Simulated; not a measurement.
## How much do the gradients of AgBr with iodine replacing Br depend on the method?

Cell: a supercell of AgBr (rock salt type, Fm-3m) built from a COD entry, with the ions relaxed around the defect (PBE).

Space group Fm-3m (No. 225); a = 17.2209 Å.

| site | Wyckoff | site symmetry | x | y | z |
| --- | --- | --- | --- | --- | --- |
| Ag1 | 32f | .3m | 0.3334 | 0.8334 | 0.8334 |
| Ag2 | 24e | 4m.m | 0.5000 | 0.0000 | 0.8297 |
| Ag6 | 48h | m.m2 | 0.8334 | 0.1666 | 0.0000 |
| Ag27 | 4a | m-3m | 0.0000 | 0.5000 | 0.5000 |
| I | 4b | m-3m | 0.5000 | 0.0000 | 0.0000 |
| Br29 | 48i | m.m2 | 0.6677 | 0.1677 | 0.0000 |
| Br32 | 32f | .3m | 0.8333 | 0.1667 | 0.1667 |
| Br42 | 24e | 4m.m | 0.0000 | 0.5000 | 0.3342 |

One atom of each set is listed; the run and its k-mesh use a cell of 54 atoms with edges of 12.18, 12.18, 12.18 Å.

First run. All values are calculated (DFT, PBE, plane waves and PAW, scalar-relativistic, 420 eV cutoff, Γ-centred 2×2×2 k-points, Fermi–Dirac smearing 0.01 eV), not measured.

| site | V_zz (10²¹ V/m²) | η |
| --- | --- | --- |
| Ag1 | 0.085 | 0.00 |
| Ag2 | -0.97 | 0.00 |
| Ag6 | -0.22 | 0.19 |
| I | 0.00 | – |
| Br29 | -1.75 | 0.53 |
| Br32 | 0.28 | 0.00 |
| Br42 | 1.45 | 0.00 |

Second run. The same atoms and settings, except that the functional is r2SCAN and the cutoff is 500 eV.

Q: What does the second run give?

A: 

```
site   V_zz     η  change of V_zz
 Ag1  0.099  0.00           +0.01
 Ag2  -1.21  0.00           -0.24
 Ag6  -0.24  0.15           -0.02
   I   0.00     –            0.00
Br29  -1.72  0.50           +0.03
Br32   0.27  0.00           -0.01
Br42   1.29  0.00           -0.16
```

The largest change of V_zz is on Ag2, from -0.97 to -1.21. In per cent, |V_zz| changes by +25 on Ag, -11 to -2 on Br (all sites that start above 0.5). Other sites without a gradient aren't listed.

The defect repeats with the cell of 54 atoms, so it feels its images: sites between two images don't show the values beside a lone defect, and zeros or small values of η there can come from the images' arrangement. The relaxation keeps the site symmetry m-3m of the start, so the impurity can't leave its site; a start off the site could end lower. Without spin–orbit coupling the gradients at and beside I can be off by some per cent, at some sites by more.
For the first run: With a gap of 0.7 eV on this mesh, small gradients can still move by 0.1 × 10²¹ V/m² or more as the k-mesh gets denser.

Timing: of two timed runs behind this (inputs of 54 atoms), the shorter took 2.1 min of wall time and the longer 2.2 min, on 4 threads of Arm Neoverse V1. Launch command: `dft run input.yaml --threads 4 --pin off --max-ram 8192MiB --backend cpu --events-out ev --progress --plain --runs-dir out`. The hosts were shared, so the times are rough. The program was a development build.
